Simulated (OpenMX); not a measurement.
# GaAs (P1) in OpenMX: convergence with criterion

Aim: find how far criterion must go before the results for GaAs settle, at LDA. This setting moves, with any that are tied to it; all else stays.

Everything below comes from runs of OpenMX 3.8.5. Logs are shortened: lines on timing, memory, paths and dates and some standing lists are left out, and cuts for length are marked.

## 1. The cell of the first run

The typed cell holds 2 atoms: a = 3.998 Å, b = 3.998 Å, c = 3.998 Å, α = 60.00°, β = 60.00°, γ = 60.00°.

The cell isn't the ideal one: atoms moved at random, drawn with an rms of 0.05 Å.

## 2. With criterion 1.0e-3

GaAs.dat reads:

```
System.CurrrentDirectory             ./
System.Name                          GaAs
DATA.PATH                            ./DFT_DATA13
level.of.stdout                      1
level.of.fileout                     0
Species.Number                       2
<Definition.of.Atomic.Species
  As  As7.0-s3p2d2           As_CA13
  Ga  Ga7.0-s3p2d2           Ga_CA13
Definition.of.Atomic.Species>

Atoms.Number                         2
Atoms.SpeciesAndCoordinates.Unit     FRAC
<Atoms.SpeciesAndCoordinates
    1  As    0.7470070000    0.7510470000    0.7366950000   7.500  7.500
    2  Ga   -0.0031710000    0.0178710000   -0.0039160000   6.500  6.500
Atoms.SpeciesAndCoordinates>

Atoms.UnitVectors.Unit               Ang
<Atoms.UnitVectors
     0.0000000000    2.8268500000    2.8268500000
     2.8268500000    0.0000000000    2.8268500000
     2.8268500000    2.8268500000    0.0000000000
Atoms.UnitVectors>

scf.XcType                           LDA
scf.SpinPolarization                 off
scf.ElectronicTemperature            580.226
scf.energycutoff                     500.0
scf.maxIter                          100
scf.EigenvalueSolver                 band
scf.Kgrid                            7 7 7
scf.Mixing.Type                      rmm-diisk
scf.Init.Mixing.Weight               0.05
scf.Min.Mixing.Weight                0.001
scf.Max.Mixing.Weight                0.3
scf.Mixing.History                   25
scf.Mixing.StartPulay                8
scf.criterion                        1.0e-3
scf.stress.tensor                    on
MD.Type                              nomd
```

Potentials or basis: OpenMX 2013 LDA set, As7.0-s3p2d2, Ga7.0-s3p2d2, grid cutoff 500 Ry.

On the command line:

```bash
openmx GaAs.dat -nt 1 > GaAs.std
```

Wall time 66 s (1 thread of Arm Neoverse V1, shared host); peak memory 0.87 GiB.

Results:

| Property | Result |
| --- | --- |
| Free energy | -4976.1613 eV |
| Pressure | 1.1 GPa |
| Largest force | 0.884 eV/Å |
| Band gap on the k mesh | 0.17 eV, direct |
| Mulliken charges | As -0.04; Ga +0.04 e |

## 3. With criterion 1.0e-4

GaAs.dat: that of step 2 with these lines changed.

```diff
@@ -38,3 +38,3 @@
 scf.Mixing.StartPulay                8
-scf.criterion                        1.0e-3
+scf.criterion                        1.0e-4
 scf.stress.tensor                    on
```

Potentials or basis: OpenMX 2013 LDA set, As7.0-s3p2d2, Ga7.0-s3p2d2, grid cutoff 500 Ry.

On the command line:

```bash
openmx GaAs.dat -nt 1 > GaAs.std
```

Wall time 68 s (1 thread of Arm Neoverse V1, shared host); peak memory 0.87 GiB.

Results:

```
Free energy            : -4976.1613 eV
Pressure               : 1.1 GPa
Largest force          : 0.884 eV/Å
Band gap on the k mesh : 0.17 eV, direct
Mulliken charges       : As -0.04; Ga +0.04 e
```

## 4. With criterion 1.0e-5

GaAs.dat: that of step 3 with these lines changed.

```diff
@@ -38,3 +38,3 @@
 scf.Mixing.StartPulay                8
-scf.criterion                        1.0e-4
+scf.criterion                        1.0e-5
 scf.stress.tensor                    on
```

On the command line:

```bash
openmx GaAs.dat -nt 1 > GaAs.std
```

Wall time 72 s (1 thread of Arm Neoverse V1, shared host); peak memory 0.87 GiB.

Results:

```
Free energy            : -4976.1613 eV
Pressure               : 1.1 GPa
Largest force          : 0.884 eV/Å
Band gap on the k mesh : 0.17 eV, direct
Mulliken charges       : As -0.04; Ga +0.04 e
```

## 5. With criterion 1.0e-6

GaAs.dat: that of step 4 with these lines changed.

```diff
@@ -38,3 +38,3 @@
 scf.Mixing.StartPulay                8
-scf.criterion                        1.0e-5
+scf.criterion                        1.0e-6
 scf.stress.tensor                    on
```

On the command line:

```bash
openmx GaAs.dat -nt 1 > GaAs.std
```

Wall time 77 s (1 thread of Arm Neoverse V1, shared host); peak memory 0.87 GiB.

Results:

| Property | Result |
| --- | --- |
| Free energy | -4976.1613 eV |
| Pressure | 1.1 GPa |
| Largest force | 0.884 eV/Å |
| Band gap on the k mesh | 0.17 eV, direct |
| Mulliken charges | As -0.04; Ga +0.04 e |

## 6. With criterion 1.0e-7

GaAs.dat: that of step 5 with these lines changed.

```diff
@@ -38,3 +38,3 @@
 scf.Mixing.StartPulay                8
-scf.criterion                        1.0e-6
+scf.criterion                        1.0e-7
 scf.stress.tensor                    on
```

Potentials or basis: OpenMX 2013 LDA set, As7.0-s3p2d2, Ga7.0-s3p2d2, grid cutoff 500 Ry.

On the command line:

```bash
openmx GaAs.dat -nt 1 > GaAs.std
```

It took 80 s on 1 thread of Arm Neoverse V1, shared host; peak memory 0.87 GiB.

Results:

```yaml
Free_energy: -4976.1613 eV
Pressure: 1.1 GPa
Largest_force: 0.884 eV/Å
Band_gap_on_the_k_mesh: 0.17 eV, direct
Mulliken_charges: As -0.04; Ga +0.04 e
```

## 7. With criterion 1.0e-8

GaAs.dat: that of step 6 with these lines changed.

```diff
@@ -38,3 +38,3 @@
 scf.Mixing.StartPulay                8
-scf.criterion                        1.0e-7
+scf.criterion                        1.0e-8
 scf.stress.tensor                    on
```

On the command line:

```bash
openmx GaAs.dat -nt 1 > GaAs.std
```

Wall time 82 s (1 thread of Arm Neoverse V1, shared host); peak memory 0.87 GiB.

Results:

```yaml
Free_energy: -4976.1613 eV
Pressure: 1.1 GPa
Largest_force: 0.884 eV/Å
Band_gap_on_the_k_mesh: 0.17 eV, direct
Mulliken_charges: As -0.04; Ga +0.04 e
```

## 8. With criterion 1.0e-9

GaAs.dat: that of step 7 with these lines changed.

```diff
@@ -38,3 +38,3 @@
 scf.Mixing.StartPulay                8
-scf.criterion                        1.0e-8
+scf.criterion                        1.0e-9
 scf.stress.tensor                    on
```

On the command line:

```bash
openmx GaAs.dat -nt 1 > GaAs.std
```

Wall time 89 s (1 thread of Arm Neoverse V1, shared host); peak memory 0.87 GiB.

What came out:

```
Free energy            : -4976.1613 eV
Pressure               : 1.1 GPa
Largest force          : 0.884 eV/Å
Band gap on the k mesh : 0.17 eV, direct
Mulliken charges       : As -0.04; Ga +0.04 e
```

## 9. With criterion 1.0e-10

GaAs.dat: that of step 8 with these lines changed.

```diff
@@ -38,3 +38,3 @@
 scf.Mixing.StartPulay                8
-scf.criterion                        1.0e-9
+scf.criterion                        1.0e-10
 scf.stress.tensor                    on
```

Potentials or basis: OpenMX 2013 LDA set, As7.0-s3p2d2, Ga7.0-s3p2d2, grid cutoff 500 Ry.

On the command line:

```bash
openmx GaAs.dat -nt 1 > GaAs.std
```

GaAs.out:

```text
Required cutoff energy (Ryd) for 3D-grids = 500.0000
      Used cutoff energy (Ryd) for 3D-grids = 525.2703, 525.2703, 525.2703
  Num. of grids of a-, b-, and c-axes = 45, 45, 45

  Num.Grid1.    45
  Num.Grid2.    45
  Num.Grid3.    45

  Cell_Volume =    304.884113920807 (Bohr^3)
  GridVol     =      0.003345779028 (Bohr^3)
  Cell vectors (bohr) of the grid cell (gtv)
    gtv_a =  0.000000000000,  0.118710486907,  0.118710486907
    gtv_b =  0.118710486907,  0.000000000000,  0.118710486907
    gtv_c =  0.118710486907,  0.118710486907,  0.000000000000
    |gtv_a| =  0.167881980580
    |gtv_b| =  0.167881980580
    |gtv_c| =  0.167881980580

***********************************************************

***********************************************************
                  SCF history at MD= 1
***********************************************************

   SCF=   1  NormRD=  1.000000000000  Uele= -25.067362275109
   SCF=   2  NormRD=  0.612022839654  Uele= -25.082140782927
   SCF=   3  NormRD=  0.543463500593  Uele= -25.105690109679
   SCF=   4  NormRD=  0.326851112739  Uele= -25.187944663978
   SCF=   5  NormRD=  0.210661938412  Uele= -25.246573582880
   SCF=   6  NormRD=  0.140984939680  Uele= -25.284608453734
   SCF=   7  NormRD=  0.096273774171  Uele= -25.308032239137
   SCF=   8  NormRD=  0.066514385234  Uele= -25.321982584214
   SCF=   9  NormRD=  0.004662781434  Uele= -25.342486716650
   SCF=  10  NormRD=  0.001724892023  Uele= -25.339405639935
   SCF=  11  NormRD=  0.000094136477  Uele= -25.340060784988
   SCF=  12  NormRD=  0.000009899200  Uele= -25.340013540845
   SCF=  13  NormRD=  0.000002465714  Uele= -25.340018621258
   SCF=  14  NormRD=  0.000000536101  Uele= -25.340020354962
   SCF=  15  NormRD=  0.000000014820  Uele= -25.340020592381
   SCF=  16  NormRD=  0.000000002908  Uele= -25.340020590354
   SCF=  17  NormRD=  0.000000000437  Uele= -25.340020588447
   SCF=  18  NormRD=  0.000000000041  Uele= -25.340020588362

***********************************************************
        Total energy (Hartree) at MD = 1
***********************************************************

  Uele.        -25.340020588362

  Ukin.        187.985136482643
  UH0.       -1771.975771893910
  UH1.           0.006636741936
  Una.        -121.213897127439
  Unl.         -60.883243374936
  Uxc0.        -16.194339404811
  Uxc1.        -16.194339404811
  Ucore.      1615.599271844093
  Uhub.          0.000000000000
  Ucs.           0.000000000000
  Uzs.           0.000000000000
  Uzo.           0.000000000000
  Uef.           0.000000000000
  UvdW           0.000000000000
  Utot.       -182.870546137235

  Note:

  Utot = Ukin+UH0+UH1+Una+Unl+Uxc0+Uxc1+Ucore+Uhub+Ucs+Uzs+Uzo+Uef+UvdW

  Uene:   band energy
  Ukin:   kinetic energy
  UH0:    electric part of screened Coulomb energy
  UH1:    difference electron-electron Coulomb energy
  Una:    neutral atom potential energy
  Unl:    non-local potential energy
  Uxc0:   exchange-correlation energy for alpha spin
  Uxc1:   exchange-correlation energy for beta spin
  Ucore:  core-core Coulomb energy
  Uhub:   LDA+U energy
  Ucs:    constraint energy for spin orientation
  Uzs:    Zeeman term for spin magnetic moment
  Uzo:    Zeeman term for orbital magnetic moment
  Uef:    electric energy by electric field
  UvdW:   semi-empirical vdW energy

  (see also PRB 72, 045121(2005) for the energy contributions)

  Chemical potential (Hartree)      -0.174499382191

***********************************************************
           Eigenvalues (Hartree) of SCF KS-eq.
***********************************************************

   Chemical Potential (Hatree) =  -0.17449938219073
   Number of States            =  27.99999999999994
   Eigenvalues
              Up-spin           Down-spin

   kloop=0
   k1=  -0.42857 k2=  -0.42857 k3=  -0.42857

    1   -1.48708058345426  -1.48708058345426
    2   -1.48699890575704  -1.48699890575704
    3   -1.48552776256094  -1.48552776256094
    4   -1.48527763255121  -1.48527763255121
    5   -1.48514205637466  -1.48514205637466
    6   -0.74289762214760  -0.74289762214760
[... 12 lines left out ...]
   19    0.24828428564475   0.24828428564475
   20    0.25273263015560   0.25273263015560
   [... 18 higher levels ...]

   kloop=1
   k1=  -0.42857 k2=  -0.42857 k3=  -0.28571

    1   -1.48702600305429  -1.48702600305429
    2   -1.48691472099829  -1.48691472099829
    3   -1.48554902847150  -1.48554902847150
    4   -1.48532479506061  -1.48532479506061
    5   -1.48515795757902  -1.48515795757902
    6   -0.74337426497585  -0.74337426497585
[... 12 lines left out ...]
   19    0.20242306652134   0.20242306652134
   20    0.28041318106692   0.28041318106692
   [... 18 higher levels ...]

   [... 169 further k-points ...]

   kloop=171
   k1=   0.00000 k2=  -0.00000 k3=   0.00000

    1   -1.48705783712627  -1.48705783712627
    2   -1.48699796510412  -1.48699796510412
    3   -1.48584453177340  -1.48584453177340
    4   -1.48560051173594  -1.48560051173594
    5   -1.48541318152972  -1.48541318152972
    6   -0.74186327817753  -0.74186327817753
[... 12 lines left out ...]
   19    0.19965581218126   0.19965581218126
   20    0.19998394874112   0.19998394874112
   [... 18 higher levels ...]

***********************************************************
                   Mulliken populations
***********************************************************

  Total spin moment (muB)   0.000000000

                    Up spin      Down spin     Sum           Diff
      1   As      7.518725026  7.518725026  15.037450053   0.000000000
      2   Ga      6.481274974  6.481274974  12.962549947   0.000000000

 Sum of MulP: up   =    14.00000 down          =    14.00000
              total=    28.00000 ideal(neutral)=    28.00000

  Decomposed Mulliken populations

    1   As          Up spin      Down spin     Sum           Diff
            multiple
  s           0    0.848587912  0.848587912   1.697175823   0.000000000
   sum over m      0.848587912  0.848587912   1.697175823   0.000000000
  s           1   -0.017010084 -0.017010084  -0.034020168   0.000000000
   sum over m     -0.017010084 -0.017010084  -0.034020168   0.000000000
  s           2   -0.001720572 -0.001720572  -0.003441144   0.000000000
   sum over m     -0.001720572 -0.001720572  -0.003441144   0.000000000
   sum over m+mul  0.829857256  0.829857256   1.659714511   0.000000000
  px          0    0.553927997  0.553927997   1.107855993   0.000000000
  py          0    0.553948026  0.553948026   1.107896052   0.000000000
  pz          0    0.553940897  0.553940897   1.107881795   0.000000000
   sum over m      1.661816920  1.661816920   3.323633840   0.000000000
  px          1   -0.024463718 -0.024463718  -0.048927435   0.000000000
  py          1   -0.024360253 -0.024360253  -0.048720507   0.000000000
  pz          1   -0.024390667 -0.024390667  -0.048781334   0.000000000
   sum over m     -0.073214638 -0.073214638  -0.146429276   0.000000000
   sum over m+mul  1.588602282  1.588602282   3.177204564   0.000000000
  d3z^2-r^2   0    0.999817457  0.999817457   1.999634914   0.000000000
  dx^2-y^2    0    0.999817337  0.999817337   1.999634674   0.000000000
  dxy         0    0.999780493  0.999780493   1.999560986   0.000000000
  dxz         0    0.999781334  0.999781334   1.999562668   0.000000000
  dyz         0    0.999777702  0.999777702   1.999555404   0.000000000
   sum over m      4.998974323  4.998974323   9.997948647   0.000000000
  d3z^2-r^2   1    0.012237974  0.012237974   0.024475948   0.000000000
  dx^2-y^2    1    0.012222285  0.012222285   0.024444569   0.000000000
  dxy         1    0.025612364  0.025612364   0.051224729   0.000000000
  dxz         1    0.025618057  0.025618057   0.051236114   0.000000000
  dyz         1    0.025600485  0.025600485   0.051200970   0.000000000
   sum over m      0.101291165  0.101291165   0.202582330   0.000000000
   sum over m+mul  5.100265488  5.100265488  10.200530977   0.000000000

    2   Ga          Up spin      Down spin     Sum           Diff
            multiple
  s           0    0.662502883  0.662502883   1.325005766   0.000000000
   sum over m      0.662502883  0.662502883   1.325005766   0.000000000
  s           1   -0.002077365 -0.002077365  -0.004154730   0.000000000
   sum over m     -0.002077365 -0.002077365  -0.004154730   0.000000000
  s           2    0.000541393  0.000541393   0.001082785   0.000000000
   sum over m      0.000541393  0.000541393   0.001082785   0.000000000
   sum over m+mul  0.660966911  0.660966911   1.321933821   0.000000000
  px          0    0.272197691  0.272197691   0.544395381   0.000000000
  py          0    0.272195061  0.272195061   0.544390121   0.000000000
  pz          0    0.272196679  0.272196679   0.544393358   0.000000000
   sum over m      0.816589430  0.816589430   1.633178861   0.000000000
  px          1    0.001982902  0.001982902   0.003965804   0.000000000
  py          1    0.002031451  0.002031451   0.004062902   0.000000000
  pz          1    0.002015699  0.002015699   0.004031398   0.000000000
   sum over m      0.006030052  0.006030052   0.012060105   0.000000000
   sum over m+mul  0.822619483  0.822619483   1.645238965   0.000000000
  d3z^2-r^2   0    0.998560562  0.998560562   1.997121124   0.000000000
  dx^2-y^2    0    0.998561588  0.998561588   1.997123176   0.000000000
  dxy         0    0.997485176  0.997485176   1.994970352   0.000000000
  dxz         0    0.997497300  0.997497300   1.994994601   0.000000000
  dyz         0    0.997461691  0.997461691   1.994923382   0.000000000
   sum over m      4.989566317  4.989566317   9.979132635   0.000000000
  d3z^2-r^2   1    0.010463235  0.010463235   0.020926471   0.000000000
  dx^2-y^2    1    0.010432662  0.010432662   0.020865324   0.000000000
  dxy         1   -0.004224588 -0.004224588  -0.008449177   0.000000000
  dxz         1   -0.004136081 -0.004136081  -0.008272161   0.000000000
  dyz         1   -0.004412965 -0.004412965  -0.008825931   0.000000000
   sum over m      0.008122263  0.008122263   0.016244526   0.000000000
   sum over m+mul  4.997688581  4.997688581   9.995377161   0.000000000

***********************************************************
       xyz-coordinates (Ang) and forces (Hartree/Bohr)
***********************************************************

<coordinates.forces
  2
    1    As     4.20562   4.19420   4.23477   0.014109582439  0.003143205267  0.008342837350
    2    Ga     2.86630   5.63367   2.86840  -0.014663248671 -0.003135773927 -0.008425217147
coordinates.forces>

***********************************************************
       Fractional coordinates of the final structure
***********************************************************

     1     As     0.74700700000000   0.75104700000000   0.73669500000000
     2     Ga     0.99682900000000   0.01787100000000   0.99608400000000
```

Run time: 86 s. Hardware: 1 thread of Arm Neoverse V1, shared host; peak memory 0.87 GiB.

What came out:

```yaml
Free_energy: -4976.1613 eV
Pressure: 1.1 GPa
Largest_force: 0.884 eV/Å
Band_gap_on_the_k_mesh: 0.17 eV, direct
Mulliken_charges: As -0.04; Ga +0.04 e
```

## 10. Summary

| criterion | energy less the tightest run, at zero smearing (meV/atom) | SCF cycles | CPU time (s) | peak memory (GiB) |
| --- | --- | --- | --- | --- |
| 1.0e-3 | 0.01 | 11 | 66 | 0.87 |
| 1.0e-4 | 0.00 | 12 | 68 | 0.87 |
| 1.0e-5 | 0.00 | 13 | 72 | 0.87 |
| 1.0e-6 | 0.00 | 15 | 77 | 0.87 |
| 1.0e-7 | 0.00 | 16 | 80 | 0.87 |
| 1.0e-8 | 0.00 | 16 | 81 | 0.87 |
| 1.0e-9 | 0.00 | 18 | 88 | 0.87 |
| 1.0e-10 | 0.00 | 18 | 86 | 0.87 |

Against the tightest run, the energy stays within 1 meV/atom from 1.0e-3 on. The tightest run that finished is the yardstick and may itself not be fully converged.

Caveats: an odd mesh through Γ misses points on the zone boundary, where band edges often lie; the basis of atomic orbitals isn't converged, which shifts pressures, moduli and gaps.
